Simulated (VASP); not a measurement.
Crystal: SnS.

```
Sn S
1.0
     2.07400   -5.74000    0.00000
     2.07400    5.74000    0.00000
     0.00000    0.00000    4.17700
Sn S
2 2
Direct
  0.88000 0.12000 0.25000
  0.12000 0.88000 0.75000
  0.65100 0.34900 0.25000
  0.34900 0.65100 0.75000
```

Measurements of this composition are mostly on another form, of space group No. 62.

| Property | Result |
| --- | --- |
| Program | VASP 6.6.1 |
| Task | relaxation of cell and atoms |
| Functional | LDA |
| Potentials or basis | VASP PAW LDA potentials, release 64 (Sn_d, S) |
| Cutoff | 600 eV |
| k mesh | 10 × 10 × 8 |
| Occupations | gaussian, width 0.02 eV |
| Spin | no spin polarisation |

At the start: pressure -5.7 GPa; volume 24.86 Å³/atom.

**Question.** Where does the relaxation end?

**Answer.** Over 17 steps the energy falls by 51.1 meV/atom and the volume is 22.38 Å³/atom (-10.0 %); space group Cmcm (No. 63, to 0.05 Å).

Step by step:
| step | energy change (eV) | largest force (eV/Å) | pressure (GPa) | volume (Å³) |
| --- | --- | --- | --- | --- |
| 1 | 0.0000 | 0.5549 | -5.71 | 99.45 |
| 2 | -0.1611 | 0.4821 | 2.83 | 87.22 |
| 3 | -0.1905 | 0.2727 | 0.00 | 90.39 |
| 4 | -0.2010 | 0.0654 | 0.03 | 89.86 |
| 5 | -0.2010 | 0.0675 | 0.02 | 89.87 |
| 6 | -0.2017 | 0.0588 | -0.03 | 89.90 |
| 7 | -0.2030 | 0.0373 | -0.20 | 89.97 |
| 8 | -0.2024 | 0.0746 | -0.54 | 90.12 |
| 9 | -0.2033 | 0.0507 | -0.33 | 90.03 |
| 10 | -0.2036 | 0.0386 | -0.23 | 89.88 |
| 11 | -0.2040 | 0.0252 | 0.03 | 89.49 |
| 12 | -0.2042 | 0.0190 | 0.05 | 89.48 |
| 13 | -0.2043 | 0.0120 | 0.06 | 89.45 |
| 14 | -0.2044 | 0.0127 | 0.05 | 89.44 |
| 15 | -0.2044 | 0.0098 | 0.01 | 89.51 |
| 16 | -0.2045 | 0.0072 | -0.02 | 89.56 |
| 17 | -0.2045 | 0.0020 | 0.01 | 89.53 |

Final structure:
```cif
data_structure
_symmetry_space_group_name_H-M 'P 1'
_symmetry_Int_Tables_number 1
_cell_length_a 5.9335
_cell_length_b 5.9335
_cell_length_c 4.0024
_cell_angle_alpha 90.000
_cell_angle_beta 90.000
_cell_angle_gamma 140.550
_cell_volume 89.53
loop_
_atom_site_label
_atom_site_type_symbol
_atom_site_fract_x
_atom_site_fract_y
_atom_site_fract_z
_atom_site_occupancy
Sn1 Sn 0.87780 0.12220 0.25000 1
Sn2 Sn 0.12220 0.87780 0.75000 1
S1 S 0.64723 0.35277 0.25000 1
S2 S 0.35277 0.64723 0.75000 1
```

Timing: the LDA cell relaxation behind this (4 atoms in its input) took 39 min on one MPI rank of Intel Xeon 6975P-C (Granite Rapids). Launch command: `mpirun -np 1 vasp_std > vasp.out`. The host was shared, so the time is rough.
